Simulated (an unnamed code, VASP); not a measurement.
## Two plane-wave programs on MgSe

```
Mg Se
1.0
     4.22007    0.00000    0.00000
    -2.11003    3.78260    0.00000
     0.00000    0.00000    6.78303
Mg Se
2 2
Direct
  0.66667 0.33333 0.49761
  0.33333 0.66667 0.99761
  0.66667 0.33333 0.87739
  0.33333 0.66667 0.37739
```

Change from the starting cell: normal strain along x +0.0000, normal strain along y +0.0350.

Alike in both runs: task single point; functional PBEsol; k mesh 6 × 6 × 4; occupations gaussian, width 0.05 eV; no spin polarisation.

|  | VASP | unnamed code |
| --- | --- | --- |
| version | VASP 6.6.1 | unnamed code |
| potentials or method | VASP PAW PBE potentials, release 64 (Mg, Se) | scalar-relativistic, plane waves, PAW |
| plane-wave cutoff (eV) | 520 | 520 |
| valence electrons in the cell | 16 | 52 |

The unnamed code gave:

| Property | Result |
| --- | --- |
| gap on the k mesh at the Fermi level (eV) | 2.34 |
| least direct gap on the mesh (eV) | 2.34 |
| pressure (GPa) | -1.5 |
| largest component of the traceless stress (GPa) | 1.40 |
| rms of the force components (eV/Å) | 0.097 |

Q: Estimate VASP's values.

A: gap on the k mesh at the Fermi level (eV): 2.35; least direct gap on the mesh (eV): 2.35; pressure (GPa): -1.5; largest component of the traceless stress (GPa): 1.41; rms of the force components (eV/Å): 0.098.

Atom by atom the forces differ by 0.000 eV/Å (rms over components). The two sets of potentials don't hold the same shells in valence.

Caveats: the PAW data sets were made with another functional, which shifts forces and pressure a little (VASP).

Time and hardware:

- unnamed code: 18 s of wall time on 1 thread of an Arm Neoverse V1, started by `dft run input.yaml --threads 1 --pin off --max-ram 2048MiB --backend cpu --events-out ev --progress --plain --runs-dir out`.

Each run was timed once on a host shared with other jobs, which can slow it. A run may also have computed things that aren't shown. The unnamed code was a development build. These times show the scale of the cost.
